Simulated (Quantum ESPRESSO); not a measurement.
**ZrPbO3 under changes of volume**

One of the cells (14.912 Å³/atom); the others are scaled copies at fixed shape and fractional positions:

```
CELL_PARAMETERS angstrom
4.20893 0.00000 0.00000
0.00000 4.20893 0.00000
0.00000 0.00000 4.20893
ATOMIC_POSITIONS crystal
Pb 0.50000 0.50000 0.50000
Zr 0.00000 0.00000 0.00000
O 0.00000 0.50000 0.00000
O 0.00000 0.00000 0.50000
O 0.50000 0.00000 0.00000
```

The cell is a database's computed one.

- Program: Quantum ESPRESSO 7.5
- Functional: LDA
- Potentials or basis: GBRV 1.5 LDA
- Cutoff: 612 eV
- Density cutoff: 4898 eV
- k mesh: 6 × 6 × 6
- Occupations: fermi-dirac, width 0.05 eV
- Spin: no spin polarisation

```csv
volume (Å³/atom),energy over the lowest point (meV/atom),pressure (GPa),gap on the mesh (eV)
14.018,0.00,-1.8,2.35
14.316,?,?,?
14.614,19.04,-8.4,2.23
14.912,37.08,-11.2,2.17
15.211,59.98,-13.7,2.11
15.509,87.23,-15.8,2.06
15.807,118.28,-17.8,2.00
```

Question: What does the run at 14.316 Å³/atom give?

Answer: Energy over the lowest point 6.46 meV/atom; pressure -5.3 GPa; gap on the mesh 2.29 eV.

Worked out: A Birch-Murnaghan fit of order 3 (a polynomial in V^(-2/3)) to the other rows has its minimum at 13.88 Å³/atom, just outside them, with B0 = V·E''(V) = 180 GPa and B' = 4.3. It gives 6.48 meV/atom at 14.316 Å³/atom, against the run's 6.46, and -dE/dV = -5.2 GPa, against -5.3. A straight line through the other rows of the gap, of slope -2.9 eV per unit of ln V, gives 2.29 eV, against the run's 2.29.

Energies are extrapolated to zero smearing.

Caveats: spin-orbit coupling is left out, which as a rule narrows the gap of such compounds by several tenths of an eV.

A mesh can miss the band edges.

Timing: 7 timed runs behind this (LDA single point; inputs of 5 atoms) took 27 to 35 s of wall time each (median 28 s), on 2 MPI ranks of Intel Xeon Platinum 8259CL (Skylake/Cascade Lake). Launch command: `OMP_NUM_THREADS=1 mpirun -n 2 pw.x -nk 2 -in pw.in > pw.out`. The hosts were shared with other jobs, which can slow a run.
